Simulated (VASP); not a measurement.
# B5H9 (I4mm) in VASP: single point with PBE

Aim: the single point of B5H9 with PBE.

Program: VASP 6.6.1. These are calculated values, not measurements. Logs are shortened: lines on timing, memory, paths and dates and some standing lists are left out, and cuts for length are marked.

### 1 The undisturbed crystal

It takes space group I4mm (No. 107, tetragonal). Conventional cell: a = 7.160 Å, b = 7.160 Å, c = 5.380 Å, α = 90.00°, β = 90.00°, γ = 90.00°. Around B (site symmetry 4mm) lie 1 H at 1.21 Å. B (site symmetry m) is surrounded by 3 H at 1.20 to 1.35 Å. H (site symmetry m) has 1 B at 1.20 Å as nearest neighbours. Around H (site symmetry 4mm) lie 1 B at 1.21 Å. H (site symmetry m) is surrounded by 2 B at 1.35 Å.

### 2 Single point, PBE (ions relaxed at fixed cell)

The input, INCAR:

```
SYSTEM = B5H9
PREC = Accurate
ENCUT = 520
EDIFF = 1E-7
ISMEAR = -1
SIGMA = 0.05
LREAL = .FALSE.
LASPH = .TRUE.
NELM = 100
ALGO = Fast
ISIF = 2
LWAVE = .FALSE.
LCHARG = .TRUE.
GGA = PE
LELF = .TRUE.
LVHAR = .TRUE.
NBANDS = 25
```

The input, KPOINTS:

```
regular mesh
0
G
  7 7 7
  0 0 0
```

The input, POSCAR:

```
B5H9
1.0
   -3.5800000000      3.5800000000      2.6900000000
    3.5800000000     -3.5800000000      2.6900000000
    3.5800000000      3.5800000000     -2.6900000000
B H
5 9
Direct
    0.7714370795      0.7714370795      0.0000000000
   -0.0190929441      0.1571842336      0.1762771777
    0.8046298782     -0.0190929441      0.8237228223
   -0.0190929441      0.8046298782      0.8237228223
    0.1571842336     -0.0190929441      0.1762771777
    0.9557325053      0.2969249783      0.3411924730
    0.6145400322      0.9557325053      0.6588075270
    0.9557325053      0.6145400322      0.6588075270
    0.2969249783      0.9557325053      0.3411924730
    0.5504673241      0.5504673241      0.0000000000
    0.0150817857      0.2821868903      0.0000000000
    0.0150817857      0.0150817857      0.7328948954
    0.2821868903      0.0150817857      0.0000000000
    0.2821868903      0.2821868903      0.2671051046
```

Potentials or basis: VASP PAW PBE potentials, release 64 (B, H).

The run is started by

```console
$ cat potpaw_PBE.64/B/POTCAR potpaw_PBE.64/H/POTCAR > POTCAR
$ mpirun -np 1 vasp_std > vasp.out
```

OUTCAR:

```text
SYSTEM = B5H9
   PREC = Accurate
   ENCUT = 520
   EDIFF = 1E-7
   ISMEAR = -1
   LREAL = .FALSE.
   LASPH = .TRUE.
   NELM = 100
   ISIF = 2
   GGA = PE

 ion  position               nearest neighbor table
   1  0.771  0.771  0.000-  10 1.19   3 1.69   4 1.69   5 1.69   2 1.69
   2  0.981  0.157  0.176-   6 1.19  14 1.35  11 1.35   1 1.69   5 1.78   3 1.78
   3  0.805  0.981  0.824-   7 1.19  11 1.35  12 1.35   1 1.69   4 1.78   2 1.78
   4  0.981  0.805  0.824-   8 1.19  13 1.35  12 1.35   1 1.69   5 1.78   3 1.78
   5  0.157  0.981  0.176-   9 1.19  14 1.35  13 1.35   1 1.69   4 1.78   2 1.78
   6  0.956  0.297  0.341-   2 1.19
   7  0.615  0.956  0.659-   3 1.19
   8  0.956  0.615  0.659-   4 1.19
   9  0.297  0.956  0.341-   5 1.19
  10  0.550  0.550  0.000-   1 1.19
  11  0.015  0.282  0.000-   3 1.35   2 1.35
  12  0.015  0.015  0.733-   3 1.35   4 1.35
  13  0.282  0.015  0.000-   4 1.35   5 1.35
  14  0.282  0.282  0.267-   2 1.35   5 1.35

  LATTYP: Found a body centered tetragonal cell.
 ALAT       =     7.1600000000
 C/A-ratio  =     0.7513966480

  Lattice vectors:

 A1 = (  -3.5800000000,   3.5800000000,   2.6900000000)
 A2 = (   3.5800000000,  -3.5800000000,   2.6900000000)
 A3 = (   3.5800000000,   3.5800000000,  -2.6900000000)

Analysis of symmetry for initial positions (statically):
=====================================================================
 Subroutine PRICEL returns:
 Original cell was already a primitive cell.

 Routine SETGRP: Setting up the symmetry group for a
 body centered tetragonal supercell.

 Subroutine GETGRP returns: Found  8 space group operations
 (whereof  8 operations were pure point group operations)
 out of a pool of 16 trial point group operations.

The static configuration has the point symmetry C_4v.

Analysis of symmetry for dynamics (positions and initial velocities):
=====================================================================
 Subroutine PRICEL returns:
 Original cell was already a primitive cell.

 Routine SETGRP: Setting up the symmetry group for a
 body centered tetragonal supercell.

 Subroutine GETGRP returns: Found  8 space group operations
 (whereof  8 operations were pure point group operations)
 out of a pool of 16 trial point group operations.

The dynamic configuration has the point symmetry C_4v.

 Subroutine INISYM returns: Found  8 space group operations
 (whereof  8 operations are pure point group operations),
 and found     1 'primitive' translations

----------------------------------------------------------------------------------------

                                     Primitive cell

  volume of cell :     137.9045

  direct lattice vectors                    reciprocal lattice vectors
    -3.580000000  3.580000000  2.690000000     0.000000000  0.139664804  0.185873606
     3.580000000 -3.580000000  2.690000000     0.139664804  0.000000000  0.185873606
     3.580000000  3.580000000 -2.690000000     0.139664804  0.139664804  0.000000000

  length of vectors
     5.733140501  5.733140501  5.733140501     0.232497860  0.232497860  0.197515861

  position of ions in fractional coordinates (direct lattice)
     0.771437079  0.771437079  0.000000000
     0.980907056  0.157184234  0.176277178
     0.804629878  0.980907056  0.823722822
     0.980907056  0.804629878  0.823722822
     0.157184234  0.980907056  0.176277178
     0.955732505  0.296924978  0.341192473
     0.614540032  0.955732505  0.658807527
     0.955732505  0.614540032  0.658807527
     0.296924978  0.955732505  0.341192473
     0.550467324  0.550467324  0.000000000
     0.015081786  0.282186890  0.000000000
     0.015081786  0.015081786  0.732894895
     0.282186890  0.015081786  0.000000000
     0.282186890  0.282186890  0.267105105

  ion indices of the primitive-cell ions
   primitive index   ion index
                 1           1
                 2           2
                 3           3
                 4           4
                 5           5
                 6           6
                 7           7
                 8           8
                 9           9
                10          10
                11          11
                12          12
                13          13
                14          14

----------------------------------------------------------------------------------------

 KPOINTS: regular mesh

Automatic generation of k-mesh.
 Grid dimensions read from file:
 generate k-points for:    7    7    7

 Generating k-lattice:

  Cartesian coordinates                     Fractional coordinates (reciprocal lattice)
     0.000000000  0.019952115  0.026553372     0.142857143  0.000000000  0.000000000
     0.019952115  0.000000000  0.026553372     0.000000000  0.142857143  0.000000000
     0.019952115  0.019952115  0.000000000     0.000000000  0.000000000  0.142857143

  Length of vectors
     0.033213980  0.033213980  0.028216552

  Shift w.r.t. Gamma in fractional coordinates (k-lattice)
     0.000000000  0.000000000  0.000000000

 Subroutine IBZKPT returns following result:
 ===========================================

 Found     40 irreducible k-points:

 Following reciprocal coordinates:
            Coordinates               Weight
  0.000000  0.000000  0.000000      1.000000
  0.142857 -0.000000  0.000000      8.000000
  0.285714  0.000000  0.000000      8.000000
  0.428571 -0.000000  0.000000      8.000000
  0.142857  0.142857  0.000000      8.000000
  0.285714  0.142857  0.000000     16.000000
[... 16 lines left out ...]
 -0.142857  0.285714  0.142857      8.000000
 -0.428571  0.428571  0.142857      8.000000
 [... further k-points ...]
   k-points           NKPTS =     40   k-points in BZ     NKDIM =     40   number of bands    NBANDS=     25
   number of dos      NEDOS =    301   number of ions     NIONS =     14
   total plane-waves  NPLWV = 110592
   dimension x,y,z NGX =    48 NGY =   48 NGZ =   48
   dimension x,y,z NGXF=    96 NGYF=   96 NGZF=   96
   ions per type =               5   9
   NGX,Y,Z   is equivalent  to a cutoff of  13.92, 13.92, 13.92 a.u.
   NGXF,Y,Z  is equivalent  to a cutoff of  27.84, 27.84, 27.84 a.u.
 SYSTEM =  B5H9
   PREC   = accura    normal or accurate (medium, high low for compatibility)
   ISTART =      0    job   : 0-new  1-cont  2-samecut
   ICHARG =      2    charge: 1-file 2-atom 10-const
   ISPIN  =      1    spin polarized calculation?
   LNONCOLLINEAR =      F non collinear calculations
   LSORBIT =      F    spin-orbit coupling
   LASPH  =      T    aspherical Exc in radial PAW
   ENCUT  =  520.0 eV  38.22 Ry    6.18 a.u.  10.66 10.66 10.66*2*pi/ulx,y,z
   NELM   =    100;   NELMIN=  2; NELMDL= -5     # of ELM steps
   EDIFF  = 0.1E-06   stopping-criterion for ELM
   LREAL  =      F    real-space projection
   EDIFFG = 0.1E-05   stopping-criterion for IOM
   NSW    =      0    number of steps for IOM
   IBRION =     -1    ionic relax: 0-MD 1-quasi-New 2-CG
   NFREE  =      0    steps in history (QN), initial steepest desc. (CG)
   ISIF   =      2    stress and relaxation
   ISYM   =      2    0-nonsym 1-usesym 2-fastsym
   POTIM  = 0.5000    time-step for ionic-motion
   TEBEG  =    0.0;   TEEND  =   0.0 temperature during run
   PSTRESS=    0.0 pullay stress
   NELECT =      24.0000    total number of electrons
   NUPDOWN=      -1.0000    fix difference up-down
   EMIN   =  10.00;   EMAX   =-10.00  energy-range for DOS
   EFERMI =   0.00;   METHOD = LEGACY
   ISMEAR =    -1;   SIGMA  =   0.05  broadening in eV -4-tet -1-fermi 0-gaus
   EFERMI_NEDOS =   21; number of points for ismear=-14 and -15
   IALGO  =     68    algorithm
   IMIX   =      4    mixing-type and parameters
     AMIX     =   0.40;   BMIX     =  1.00
     AMIX_MAG =   1.60;   BMIX_MAG =  1.00
  volume/ion in A,a.u.               =       9.85        66.47
  Fermi-wavevector in a.u.,A,eV,Ry     =   0.914013  1.727235 11.366581  0.835420
  Thomas-Fermi vector in A             =   2.038591
   LORBIT       =      0    0 simple, 1 ext, 2 COOP (PROOUT), +10 PAW based schemes
   GGA     = PE    functional components
   LHFCALC =     F    Hartree Fock is set to
   AEXX    =    0.0000 exact exchange contribution
   IVDW    =     0    specifies the selected vdW correction
   LEPSILON=     F    determine dielectric tensor
   LRPA    =     F    only Hartree local field effects (RPA)
 non-spin polarized calculation
 RMM-DIIS sequential band-by-band and
  energy-cutoff  :      520.00
  volume of cell :      137.90
 maximum number of plane-waves:      3743
 NGX is ok and might be reduce to    48
   NGX = 21   NGY = 21   NGZ = 21

 number of electron      24.0000000 magnetization

 Free energy of the ion-electron system (eV)
  ---------------------------------------------------
  ext. energy  EPLUGINS =         0.00000000
  ---------------------------------------------------
  free energy    TOTEN  =       -64.72566675 eV

  energy without entropy =      -64.72566675  energy(sigma->0) =      -64.72566675

 E-fermi :  -2.2308     XC(G=0):  -7.0956

 val. band max:       -3.3300303200   @ k =  -0.4286   0.4286   0.4286
 cond. band min:       2.3350377175   @ k =   0.0000   0.0000   0.0000
 fundamental gap:      5.6650680375
 Fermi energy:        -2.2308372778

 k-point     1 :       0.0000    0.0000    0.0000
  band No.  band energies     occupation
      1     -15.2370      2.00000
      2     -10.3621      2.00000
      3     -10.3621      2.00000
      4      -8.6166      2.00000
      5      -7.1580      2.00000
      6      -6.9625      2.00000
[... 16 lines left out ...]
     23       8.6461      0.00000
     24       8.9108      0.00000
[... 598 lines left out ...]
      2     -10.6860      2.00000
      3     -10.4109      2.00000
      4      -8.6114      2.00000
      5      -6.8478      2.00000
      6      -6.4512      2.00000
[... 16 lines left out ...]
     23       7.2050      0.00000
     24       8.3122      0.00000

 [... further k-points ...]

 [bands above 24 left out]

------------------------ aborting loop because EDIFF is reached ----------------------------------------

  FORCE on cell =-STRESS in cart. coord.  units (eV):
  Direction    XX          YY          ZZ          XY          YZ          ZX
  --------------------------------------------------------------------------------------
  -------------------------------------------------------------------------------------
  Total        0.5097873      0.5097873      0.3816767      0.0000000      0.0000000      0.0000000
  in kB        5.9227209      5.9227209      4.4343291      0.0000000      0.0000000      0.0000000
  external PRESSURE =       5.4265903 kB  Pullay stress =       0.0000000 kB

 VOLUME and BASIS-vectors are now :
 -----------------------------------------------------------------------------
  energy-cutoff  :      520.00
  volume of cell :      137.90
      direct lattice vectors                 reciprocal lattice vectors
    -3.580000000  3.580000000  2.690000000     0.000000000  0.139664804  0.185873606
     3.580000000 -3.580000000  2.690000000     0.139664804  0.000000000  0.185873606
     3.580000000  3.580000000 -2.690000000     0.139664804  0.139664804  0.000000000

 POSITION                                       TOTAL-FORCE (eV/Angst)
 -----------------------------------------------------------------------------------
      0.00000      0.00000      4.15033         0.000000      0.000000     -0.027518
     -2.31786      3.58000      2.58728         0.012876      0.000000      0.004371
      3.58000      2.31786      2.58728         0.000000     -0.012876      0.004371
      2.31786      3.58000      2.58728        -0.012876      0.000000      0.004371
      3.58000     -2.31786      2.58728         0.000000      0.012876      0.004371
     -1.13706      3.58000      2.45184         0.003810      0.000000     -0.001113
      3.58000      1.13706      2.45184         0.000000     -0.003810     -0.001113
      1.13706      3.58000      2.45184        -0.003810      0.000000     -0.001113
      3.58000     -1.13706      2.45184         0.000000      0.003810     -0.001113
      0.00000      0.00000      2.96151         0.000000      0.000000      0.004021
      0.95624     -0.95624      0.79965         0.002764     -0.002764      0.002616
      2.62376      2.62376     -1.89035        -0.002764     -0.002764      0.002616
     -0.95624      0.95624      0.79965        -0.002764      0.002764      0.002616
      0.95624      0.95624      0.79965         0.002764      0.002764      0.002616
 -----------------------------------------------------------------------------------
    total drift:                               -0.000000     -0.000000     -0.000201

  FREE ENERGIE OF THE ION-ELECTRON SYSTEM (eV)
  ---------------------------------------------------
  free  energy   TOTEN  =       -64.7256667524 eV

  energy  without entropy=      -64.7256667523  energy(sigma->0) =      -64.72566675
```

Run time: 2.3 min. Hardware: 1 thread of Intel Xeon 6975P-C (Granite Rapids), shared host; peak memory 0.36 GiB.

Results:

```yaml
Free_energy: -64.7257 eV
Pressure: 0.5 GPa
Largest_force: 0.028 eV/Å
Band_gap_on_the_k_mesh: 5.67 eV, indirect (least direct gap 5.87 eV)
```

Forces in eV/Å, atoms in the order of the input:
```
B    0.000  0.000 -0.028
B    0.013  0.000  0.004
B    0.000 -0.013  0.004
B   -0.013  0.000  0.004
B    0.000  0.013  0.004
H    0.004  0.000 -0.001
H    0.000 -0.004 -0.001
H   -0.004  0.000 -0.001
H    0.000  0.004 -0.001
H    0.000  0.000  0.004
H    0.003 -0.003  0.003
H   -0.003 -0.003  0.003
H   -0.003  0.003  0.003
H    0.003  0.003  0.003
```

Caveat: an odd mesh through Γ misses points on the zone boundary, where band edges often lie.
